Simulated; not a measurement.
# ScH2: one input, then a changed one

Structure from Materials Project entry mp-24237 (possibly hypothetical), not relaxed further.

First run: DFT, r2SCAN, PAW with the program's default frozen-core files, scalar-relativistic.

Command: `dft run input.yaml --threads 1 --pin off --max-ram 4096MiB --backend cpu --events-out ev --progress --plain --runs-dir out` The run took about 23 s on 1 thread of a shared machine.

```yaml
crystal:
  lattice:
    - [0.0, 2.3840871903, 2.3840871903]
    - [2.3840871903, 0.0, 2.3840871903]
    - [2.3840871903, 2.3840871903, 0.0]
  atoms:
    - { symbol: Sc, position: [0.0, 0.0, 0.0] }
    - { symbol: H, position: [0.25, 0.25, 0.25] }
    - { symbol: H, position: [0.75, 0.75, 0.75] }
kpoints:
  mp_grid: { grid: [12, 12, 12] }
  band_path:
    path:
      - [0.0, 0.0, 0.0]
      - [0.5, 0.0, 0.5]
      - [0.625, 0.25, 0.625]
      - [0.375, 0.375, 0.75]
      - [0.0, 0.0, 0.0]
      - [0.5, 0.5, 0.5]
      - [0.5, 0.25, 0.75]
      - [0.5, 0.0, 0.5]
    npoints: 14
scf:
  occupations: { method: fermi_dirac, width: 0.08 }
hamiltonian:
  xc: r2scan
  pseudopotentials: { kind: paw }
output:
  forces: true
  stress: true
  eigenvalues: true
  efg: { contact_densities: true }
  populations: true
  bader: true
  dos: { projected: true, de: 0.2, e_range: [-14, 8] }
  write_density: true
  write_potential: true
  elf: true
  volumetric_format: npy
```

Result: converged; pressure -0.31 GPa; 6 SCF iterations.

Spin polarisation is left out, and whether a magnetic state lies lower isn't shown here.

The input is then changed:

```diff
@@ -23,4 +23,5 @@
 scf:
   occupations: { method: fermi_dirac, width: 0.08 }
+  eigensolver: { kind: davidson }
 hamiltonian:
   xc: r2scan
@@ -32,9 +33,5 @@
   efg: { contact_densities: true }
   populations: true
-  bader: true
-  dos: { projected: true, de: 0.2, e_range: [-14, 8] }
-  write_density: true
-  write_potential: true
-  elf: true
-  volumetric_format: npy
+magnetization:
+  spin_polarized: true
```

Predict the outcome of the changed run.

It converged; pressure -0.31 GPa; moment 0.00 μB; 10 SCF iterations.
